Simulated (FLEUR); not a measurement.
# TiAu (Pmma) in FLEUR: further runs

The runs below take TiAu through band structure, equation of state, with LDA.

All numbers are computed with FLEUR MaX-R8.1 (later development tree); they aren't measurements. Logs are shortened: lines on timing, memory, paths and dates and some standing lists are left out, and cuts for length are marked.

### Step 1. Starting point

The structure is orthorhombic, space group Pmma (No. 51). The conventional cell has a = 4.615 Å, b = 2.955 Å, c = 4.948 Å, α = 90.00°, β = 90.00°, γ = 90.00°. Au (site symmetry mm2) has 8 Ti at 2.83 to 2.90 Å and 4 Au at 2.89 to 2.96 Å as nearest neighbours. Around Ti (site symmetry mm2) lie 8 Au at 2.83 to 2.90 Å and 4 Ti at 2.91 to 2.96 Å.

The cell is a database's computed one.

### Step 2. Band structure, LDA

Input file inp.xml:

```xml
<?xml version="1.0" encoding="UTF-8" standalone="no"?>
<fleurInput fleurInputVersion="0.39">
   <comment>
      TiAu                                                                                                
   </comment>
   <calculationSetup>
      <cutoffs Kmax="4.1" Gmax="12.7" GmaxXC="12.7" numbands="0"/>
      <scfLoop itmax="60" minDistance="0.00001" maxIterBroyd="15" imix="Anderson" alpha="0.05" precondParam="0.0" spinf="2.0" sdNocoIR="T"/>
      <coreElectrons ctail="T" frcor="F" kcrel="0" coretail_lmax="0"/>
      <xcFunctional name="vwn" relativisticCorrections="F"/>
      <magnetism jspins="1"/>
      <soc l_soc="F" theta="0.0" phi="0.0" spav="F"/>
      <expertModes spex="0" secvar="F"/>
      <geometryOptimization l_f="F" forcealpha="1.0" forcemix="BFGS" epsdisp="0.00001" epsforce="0.00001"/>
      <ldaU l_linMix="F" mixParam="0.05" spinf="1.0"/>
   </calculationSetup>
   <cell>
      <bzIntegration valenceElectrons="62.0" mode="hist" fermiSmearingEnergy="0.00183747">
         <kPointListSelection listName="default-1"/>
         <!-- k-points included here -->
         <xi:include xmlns:xi="http://www.w3.org/2001/XInclude" href="kpts.xml"> </xi:include>
      </bzIntegration>
      <!-- symmetry operations included here -->
      <xi:include xmlns:xi="http://www.w3.org/2001/XInclude" href="sym.xml"> </xi:include>
      <bulkLattice scale="1.0">
         <bravaisMatrix>
[... 33 lines left out ...]
         <lo type="SCLO" l="1" n="3" eDeriv="0"/>
         <lo type="SCLO" l="1" n="3" eDeriv="1"/>
         <lo type="SCLO" l="2" n="3" eDeriv="2"/>
         <lo type="SCLO" l="3" n="4" eDeriv="2"/>
      </species>
   </atomSpecies>
   <atomGroups>
      <atomGroup species="Gold (Au)">
         <relPos label="                   1">-1.000/4.000 1.000/2.000 -.3241104800</relPos>
         <relPos label="                   2">1.000/4.000 1.000/2.000 .3241104800</relPos>
         <force calculate="T" relaxXYZ="TTT"/>
      </atomGroup>
      <atomGroup species="Titanium (Ti)">
         <relPos label="                   3">-1.000/4.000 .0000000000 .1798094900</relPos>
         <relPos label="                   4">1.000/4.000 .0000000000 -.1798094900</relPos>
         <force calculate="T" relaxXYZ="TTT"/>
      </atomGroup>
   </atomGroups>
   <output dos="F" band="F" slice="F">
      <checks vchk="F" cdinf="F"/>
      <bandDOS minEnergy="-.5*Htr" maxEnergy="0.5*Htr" sigma="0.015" storeEVData="T"/>
      <vacuumDOS vacdos="F" integ="F" star="F" nstars="0" locx1="0.0" locy1="0.0" locx2="0.0" locy2="0.0" nstm="0" tworkf="0.0"/>
      <unfoldingBand unfoldBand="F" supercellX="1" supercellY="1" supercellZ="1"/>
      <plotting iplot="0" polar="F">
         <plot TwoD="T" vec1="  1.0  0.0  0.0" vec2="  0.0  1.0  0.0" vec3="  0.0  0.0  1.0" zero="  0.0  0.0  0.0" file="plot"/>
      </plotting>
      <chargeDensitySlicing numkpt="0" minEigenval="0.0" maxEigenval="0.0" nnne="0" pallst="F"/>
      <specialOutput eonly="F"/>
      <moessbauerParams electricFieldGradient="T" isomerShift="T" coreHyperfine="T" valenceHyperfine="T"/>
      <magneticCircularDichroism mcd="F" energyLo="-10.0" energyUp="0.0"/>
   </output>
  <!-- We include the file relax.xml here to enable relaxations (see documentation) -->
  <xi:include xmlns:xi="http://www.w3.org/2001/XInclude" href="relax.xml"> <xi:fallback/> </xi:include>
</fleurInput>
```

Input file crystal.txt:

```
TiAu
&input cartesian=F /
4.6150713700  0.0000000000  0.0000000000
0.0000000000  2.9551944000  0.0000000000
0.0000000000  0.0000000000  4.9475130000
1.8897261246
1.0 1.0 1.0

4
79 0.7500000000  0.5000000000  0.6758895200
79 0.2500000000  0.5000000000  0.3241104800
22 0.7500000000  0.0000000000  0.1798094900
22 0.2500000000  0.0000000000  0.8201905100

&kpt div1=6 div2=9 div3=6 gamma=T /
```

Input file inp.xml (bands):

```
<?xml version="1.0" encoding="UTF-8" standalone="no"?>
<fleurInput fleurInputVersion="0.39">
   <comment>
      TiAu                                                                                                
   </comment>
   <calculationSetup>
      <cutoffs Kmax="4.1" Gmax="12.7" GmaxXC="12.7" numbands="0"/>
      <scfLoop itmax="60" minDistance="0.00001" maxIterBroyd="15" imix="Anderson" alpha="0.05" precondParam="0.0" spinf="2.0" sdNocoIR="T"/>
      <coreElectrons ctail="T" frcor="F" kcrel="0" coretail_lmax="0"/>
      <xcFunctional name="vwn" relativisticCorrections="F"/>
      <magnetism jspins="1"/>
      <soc l_soc="F" theta="0.0" phi="0.0" spav="F"/>
      <expertModes spex="0" secvar="F"/>
      <geometryOptimization l_f="F" forcealpha="1.0" forcemix="BFGS" epsdisp="0.00001" epsforce="0.00001"/>
      <ldaU l_linMix="F" mixParam="0.05" spinf="1.0"/>
   </calculationSetup>
   <cell>
      <bzIntegration valenceElectrons="62.0" mode="hist" fermiSmearingEnergy="0.00183747">
         <kPointListSelection listName="path-1"/>
         <!-- k-points included here -->
         <xi:include xmlns:xi="http://www.w3.org/2001/XInclude" href="kpts.xml"> </xi:include>
      </bzIntegration>
      <!-- symmetry operations included here -->
      <xi:include xmlns:xi="http://www.w3.org/2001/XInclude" href="sym.xml"> </xi:include>
[... 35 lines left out ...]
         <lo type="SCLO" l="1" n="3" eDeriv="0"/>
         <lo type="SCLO" l="1" n="3" eDeriv="1"/>
         <lo type="SCLO" l="2" n="3" eDeriv="2"/>
         <lo type="SCLO" l="3" n="4" eDeriv="2"/>
      </species>
   </atomSpecies>
   <atomGroups>
      <atomGroup species="Gold (Au)">
         <relPos label="                   1">-1.000/4.000 1.000/2.000 -.3241104800</relPos>
         <relPos label="                   2">1.000/4.000 1.000/2.000 .3241104800</relPos>
         <force calculate="T" relaxXYZ="TTT"/>
      </atomGroup>
      <atomGroup species="Titanium (Ti)">
         <relPos label="                   3">-1.000/4.000 .0000000000 .1798094900</relPos>
         <relPos label="                   4">1.000/4.000 .0000000000 -.1798094900</relPos>
         <force calculate="T" relaxXYZ="TTT"/>
      </atomGroup>
   </atomGroups>
   <output dos="F" band="T" slice="F">
      <checks vchk="F" cdinf="F"/>
      <bandDOS minEnergy="-.5*Htr" maxEnergy="0.5*Htr" sigma="0.015" storeEVData="T"/>
      <vacuumDOS vacdos="F" integ="F" star="F" nstars="0" locx1="0.0" locy1="0.0" locx2="0.0" locy2="0.0" nstm="0" tworkf="0.0"/>
      <unfoldingBand unfoldBand="F" supercellX="1" supercellY="1" supercellZ="1"/>
      <plotting iplot="0" polar="F">
         <plot TwoD="T" vec1="  1.0  0.0  0.0" vec2="  0.0  1.0  0.0" vec3="  0.0  0.0  1.0" zero="  0.0  0.0  0.0" file="plot"/>
      </plotting>
      <chargeDensitySlicing numkpt="0" minEigenval="0.0" maxEigenval="0.0" nnne="0" pallst="F"/>
      <specialOutput eonly="F"/>
      <moessbauerParams electricFieldGradient="T" isomerShift="T" coreHyperfine="T" valenceHyperfine="T"/>
      <magneticCircularDichroism mcd="F" energyLo="-10.0" energyUp="0.0"/>
   </output>
  <!-- We include the file relax.xml here to enable relaxations (see documentation) -->
  <xi:include xmlns:xi="http://www.w3.org/2001/XInclude" href="relax.xml"> <xi:fallback/> </xi:include>
</fleurInput>
```

Potentials or basis: all-electron, FLAPW.

The run is started by

```sh
$ inpgen -f crystal.txt -profile fastHighL
$ # inp.xml edited to the form shown
$ fleur_MPI
$ fleur_MPI   # second run, on inp.xml (bands)
```

The program printed:

```text
Welcome to FLEUR        (www.flapw.de)
      MaX-Release 8.1          (www.max-centre.eu)

 ========== k-point set info ==========
 Selected k-point list: default-1
 k-point list type: mesh
 6 x 9 x 6
 Number of k points: 80

 ------------Calculation Setup---------------------------
 Number of MPI-tasks      :            1
 Number of PE/node        :            1
 Number of OMP-threads    :            1
 Most efficient MPI parallelization for:
           1           2           4           5           8          10          16          20          40          80
 Additional eigenvalue parallelization possible
 Number of basis functions:          682
 Approximate size of matrices (H+S) per k-point:         0.007 GB
 --------------------------------------------------------
 Iteration:     1   Distance:      25.44706414 me/bohr^3
 Iteration:     2   Distance:      17.26301910 me/bohr^3
 Iteration:     3   Distance:      10.11028803 me/bohr^3
 Iteration:     4   Distance:       7.31545868 me/bohr^3
 Iteration:     5   Distance:       4.12819894 me/bohr^3
 Iteration:     6   Distance:       3.94711634 me/bohr^3
 Iteration:     7   Distance:       1.98901307 me/bohr^3
 Iteration:     8   Distance:       1.42918615 me/bohr^3
 Iteration:     9   Distance:       0.17082375 me/bohr^3
 Iteration:    10   Distance:       0.14235610 me/bohr^3
 Iteration:    11   Distance:       0.05053872 me/bohr^3
 Iteration:    12   Distance:       0.01138352 me/bohr^3
 Iteration:    13   Distance:       0.01207300 me/bohr^3
 Iteration:    14   Distance:       0.00209508 me/bohr^3
 Iteration:    15   Distance:       0.00096026 me/bohr^3
 Iteration:    16   Distance:       0.00083377 me/bohr^3
 Iteration:    17   Distance:       0.00034250 me/bohr^3
 Iteration:    18   Distance:       0.00021908 me/bohr^3
 Iteration:    19   Distance:       0.00005768 me/bohr^3
 Iteration:    20   Distance:       0.00001106 me/bohr^3
 Iteration:    21   Distance:       0.00000687 me/bohr^3

 ********************************************************************
 Run finished successfully
 Stop message:
   all done
 ********************************************************************
```

Wall time 5.6 min (1 thread of Intel Xeon at 2.70GHz, shared host); peak memory 0.12 GiB.

Results:

```
Free energy                                           : -1082441.3441 eV
Band gap along the path                               : none (metal or under the smearing width)
Valence electrons inside the program's atomic spheres : Au 17.47; Ti 10.47 (radii Au 2.48, Ti 2.48 bohr)
```

Levels at the corners of the path, in eV from the Fermi level:
| point | band 29 | band 30 | band 31 | band 32 | band 33 | band 34 |
| --- | --- | --- | --- | --- | --- | --- |
| Γ | -1.23 | -0.32 | -0.24 | 0.02 | 0.04 | 1.71 |
| X | -1.26 | -1.05 | -1.00 | -0.08 | -0.07 | 0.99 |
| S | -1.30 | -1.30 | -0.88 | -0.88 | 0.43 | 0.43 |
| Y | -0.56 | -0.56 | 0.14 | 0.14 | 0.50 | 0.50 |
| Γ | -1.23 | -0.32 | -0.24 | 0.02 | 0.04 | 1.71 |
| Z | -1.30 | -0.58 | -0.45 | -0.25 | -0.15 | 0.93 |
| U | -1.13 | -0.69 | -0.21 | 0.15 | 0.37 | 2.04 |
| R | -0.04 | -0.04 | 0.04 | 0.04 | 0.70 | 0.70 |
| T | -2.68 | -2.68 | -0.59 | -0.59 | 0.62 | 0.62 |
| Z | -1.30 | -0.58 | -0.45 | -0.25 | -0.15 | 0.93 |
| Y | -0.56 | -0.56 | 0.14 | 0.14 | 0.50 | 0.50 |
| T | -2.68 | -2.68 | -0.59 | -0.59 | 0.62 | 0.62 |
| U | -1.13 | -0.69 | -0.21 | 0.15 | 0.37 | 2.04 |
| X | -1.26 | -1.05 | -1.00 | -0.08 | -0.07 | 0.99 |
| S | -1.30 | -1.30 | -0.88 | -0.88 | 0.43 | 0.43 |
| R | -0.04 | -0.04 | 0.04 | 0.04 | 0.70 | 0.70 |

Core levels (eV from the Fermi level):
```
atom                                                                                                                                                                                                                                     levels
1 Au  1s1/2 -80590.8, 2s1/2 -14208.1, 2p1/2 -13627.2, 2p3/2 -11793.2, 3s1/2 -3351.5, 3p1/2 -3090.0, 3p3/2 -2685.4, 4s1/2 -725.4, 3d3/2 -2250.5, 3d5/2 -2163.5, 4p1/2 -613.9, 4p3/2 -516.6, 4d3/2 -334.1, 4d5/2 -316.0, 4f5/2 -81.7, 4f7/2 -77.9
2 Au  1s1/2 -80590.8, 2s1/2 -14208.1, 2p1/2 -13627.2, 2p3/2 -11793.2, 3s1/2 -3351.5, 3p1/2 -3090.0, 3p3/2 -2685.4, 4s1/2 -725.4, 3d3/2 -2250.5, 3d5/2 -2163.5, 4p1/2 -613.9, 4p3/2 -516.6, 4d3/2 -334.1, 4d5/2 -316.0, 4f5/2 -81.7, 4f7/2 -77.9
3 Ti                                                                                                                                                                                    1s1/2 -4849.6, 2s1/2 -529.8, 2p1/2 -442.1, 2p3/2 -436.4
4 Ti                                                                                                                                                                                    1s1/2 -4849.6, 2s1/2 -529.8, 2p1/2 -442.1, 2p3/2 -436.4
```

Caveat: spin-orbit coupling is left out, which moves the levels of the heavy elements.

### Step 3. Equation of state, LDA, 15.86 Å³/atom (volume scaled by 0.94)

Changes to inp.xml since step 2:

```diff
@@ -24,3 +24,3 @@
       <xi:include xmlns:xi="http://www.w3.org/2001/XInclude" href="sym.xml"> </xi:include>
-      <bulkLattice scale="1.0">
+      <bulkLattice scale="0.9795861087">
          <bravaisMatrix>
@@ -34,3 +34,3 @@
       <species name="Gold (Au)" element="Au" atomicNumber="79">
-         <mtSphere radius="2.48" gridPoints="819" logIncrement="0.016"/>
+         <mtSphere radius="2.4" gridPoints="819" logIncrement="0.016"/>
          <atomicCutoffs lmax="10" lnonsphr="10"/>
@@ -49,3 +49,3 @@
       <species name="Titanium (Ti)" element="Ti" atomicNumber="22">
-         <mtSphere radius="2.48" gridPoints="819" logIncrement="0.015"/>
+         <mtSphere radius="2.4" gridPoints="819" logIncrement="0.015"/>
          <atomicCutoffs lmax="10" lnonsphr="10"/>
```

Potentials or basis: all-electron, FLAPW.

The run is started by

```sh
$ inpgen -f crystal.txt -profile fastHighL
$ # inp.xml edited to the form shown
$ fleur_MPI
```

It took 4.8 min on 1 thread of Intel Xeon at 2.70GHz, shared host; peak memory 0.12 GiB.

It converged, with:

```
Free energy                                           : -1082441.4829 eV
Band gap on the k mesh                                : none (metal or under the smearing width)
Valence electrons inside the program's atomic spheres : Au 17.25; Ti 10.40 (radii Au 2.4, Ti 2.4 bohr)
```

### Step 4. Equation of state, LDA, 16.19 Å³/atom (volume scaled by 0.96)

Changes to inp.xml since step 3:

```diff
@@ -24,3 +24,3 @@
       <xi:include xmlns:xi="http://www.w3.org/2001/XInclude" href="sym.xml"> </xi:include>
-      <bulkLattice scale="0.9795861087">
+      <bulkLattice scale="0.9864848297">
          <bravaisMatrix>
```

The run is started by

```sh
$ inpgen -f crystal.txt -profile fastHighL
$ # inp.xml edited to the form shown
$ fleur_MPI
```

It took 4.9 min on 1 thread of Intel Xeon at 2.70GHz, shared host; peak memory 0.11 GiB.

The run converged. Its results:

- Free energy: -1082441.4593 eV
- Band gap on the k mesh: none (metal or under the smearing width)
- Valence electrons inside the program's atomic spheres: Au 17.22; Ti 10.36 (radii Au 2.4, Ti 2.4 bohr)

### Step 5. Equation of state, LDA, 16.87 Å³/atom

Changes to inp.xml since step 4:

```diff
@@ -24,3 +24,3 @@
       <xi:include xmlns:xi="http://www.w3.org/2001/XInclude" href="sym.xml"> </xi:include>
-      <bulkLattice scale="0.9864848297">
+      <bulkLattice scale="1.0000000000">
          <bravaisMatrix>
```

The run is started by

```sh
$ inpgen -f crystal.txt -profile fastHighL
$ # inp.xml edited to the form shown
$ fleur_MPI
```

Wall time 4.8 min (1 thread of Intel Xeon at 2.70GHz, shared host); peak memory 0.12 GiB.

The run converged. Its results:

```yaml
Free_energy: -1082441.3317 eV
Band_gap_on_the_k_mesh: none (metal or under the smearing width)
Valence_electrons_inside_the_program's_atomic_spheres: Au 17.18; Ti 10.30 (radii Au 2.4, Ti 2.4 bohr)
```

### Step 6. Equation of state, LDA, 17.54 Å³/atom (volume scaled by 1.04)

Changes to inp.xml since step 5:

```diff
@@ -24,3 +24,3 @@
       <xi:include xmlns:xi="http://www.w3.org/2001/XInclude" href="sym.xml"> </xi:include>
-      <bulkLattice scale="1.0000000000">
+      <bulkLattice scale="1.0131594038">
          <bravaisMatrix>
```

Potentials or basis: all-electron, FLAPW.

The run is started by

```sh
$ inpgen -f crystal.txt -profile fastHighL
$ # inp.xml edited to the form shown
$ fleur_MPI
```

Wall time 5.3 min (1 thread of Intel Xeon at 2.70GHz, shared host); peak memory 0.12 GiB.

It converged, with:

- Free energy: -1082441.1171 eV
- Band gap on the k mesh: none (metal or under the smearing width)
- Valence electrons inside the program's atomic spheres: Au 17.15; Ti 10.25 (radii Au 2.4, Ti 2.4 bohr)

### Step 7. Equation of state, LDA, 17.88 Å³/atom (volume scaled by 1.06)

Changes to inp.xml since step 6:

```diff
@@ -24,3 +24,3 @@
       <xi:include xmlns:xi="http://www.w3.org/2001/XInclude" href="sym.xml"> </xi:include>
-      <bulkLattice scale="1.0131594038">
+      <bulkLattice scale="1.0196128224">
          <bravaisMatrix>
```

The run is started by

```sh
$ inpgen -f crystal.txt -profile fastHighL
$ # inp.xml edited to the form shown
$ fleur_MPI
```

It took 5.5 min on 1 thread of Intel Xeon at 2.70GHz, shared host; peak memory 0.12 GiB.

It converged, with:

| Quantity | Value |
| --- | --- |
| Free energy | -1082440.9834 eV |
| Band gap on the k mesh | none (metal or under the smearing width) |
| Valence electrons inside the program's atomic spheres | Au 17.13; Ti 10.23 (radii Au 2.4, Ti 2.4 bohr) |

### Step 8. Equation of state, LDA

No new run: the results of the series are fitted here.

Results:

- Equilibrium volume: 15.77 Å³/atom (rough: see the caveat)
- Bulk modulus at fixed shape and positions: 181 GPa (rough)

Energy against volume, from the lowest point:
| volume (Å³/atom) | energy (meV/atom) |
| --- | --- |
| 15.857 | 0.00 |
| 16.194 | 5.91 |
| 16.869 | 37.80 |
| 17.544 | 91.46 |
| 17.881 | 124.87 |

Caveat: the minimum lies near or beyond the end of the volumes run; the cell was scaled at fixed shape and fractional positions, which overstates the stiffness of a crystal with free parameters, most of all of layers and chains.
